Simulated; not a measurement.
# Ge3N4, one structure, two calculations

Cell: a computed structure from the Materials Project (it need not be an observed phase).

Space group P31c (No. 159); a = 8.2234, c = 5.9460 Å, γ = 120.00°.

| site | Wyckoff | site symmetry | x | y | z |
| --- | --- | --- | --- | --- | --- |
| Ge1 | 6c | 1 | 0.1676 | 0.2534 | 0.0237 |
| Ge2 | 6c | 1 | 0.4886 | 0.5710 | 0.7269 |
| N13 | 6c | 1 | 0.6801 | 0.9968 | 0.7702 |
| N15 | 6c | 1 | 0.6116 | 0.6564 | 0.9992 |
| N20 | 2a | 3.. | 0.0000 | 0.0000 | 0.0244 |
| N26 | 2b | 3.. | 0.6667 | 0.3333 | 0.1655 |

One atom of each set is listed.

First run. Computed with an electronic-structure code: DFT, PBE, plane waves and PAW, scalar-relativistic, 420 eV cutoff, Γ-centred 4×4×5 k-points, Fermi–Dirac smearing 0.02 eV.

```tsv
site	V_zz (10²¹ V/m²)	η
Ge1	2.50	0.90
Ge2	-3.60	0.91
N13	-7.44	0.08
N15	-7.77	0.09
N20	-8.54	0.00
N26	-6.87	0.00
```

Second run. The same atoms and settings, except that the functional is r2SCAN and the cutoff is 500 eV.

Task: Given the first result, estimate the second.

Result: 

```csv
site,V_zz,η,change of V_zz
Ge1,2.53,0.90,+0.03
Ge2,-3.68,0.92,-0.08
N13,-7.51,0.08,-0.07
N15,-7.76,0.09,+0.01
N20,-8.68,0.00,-0.14
N26,-6.84,0.00,+0.03
```

The largest change of V_zz is on N20, from -8.54 to -8.68. In per cent, |V_zz| changes by +2 on Ge, 0 to +2 on N (all sites that start above 0.5).

For the first run: At this cell the PBE pressure is 6 GPa, so with PBE the cell would grow if it were relaxed. The entry's cell may itself be off.

Time and hardware: of two timed runs behind this (inputs of 28 atoms), the shorter took 97 s of wall time and the longer 2.9 min, on one thread of Intel Xeon Platinum 8259CL (Skylake/Cascade Lake). Launch command: `dft run input.yaml --threads 1 --pin off --max-ram 2560MiB --backend cpu --events-out ev --progress --plain --runs-dir out`. The hosts were shared, and the program was a development build.
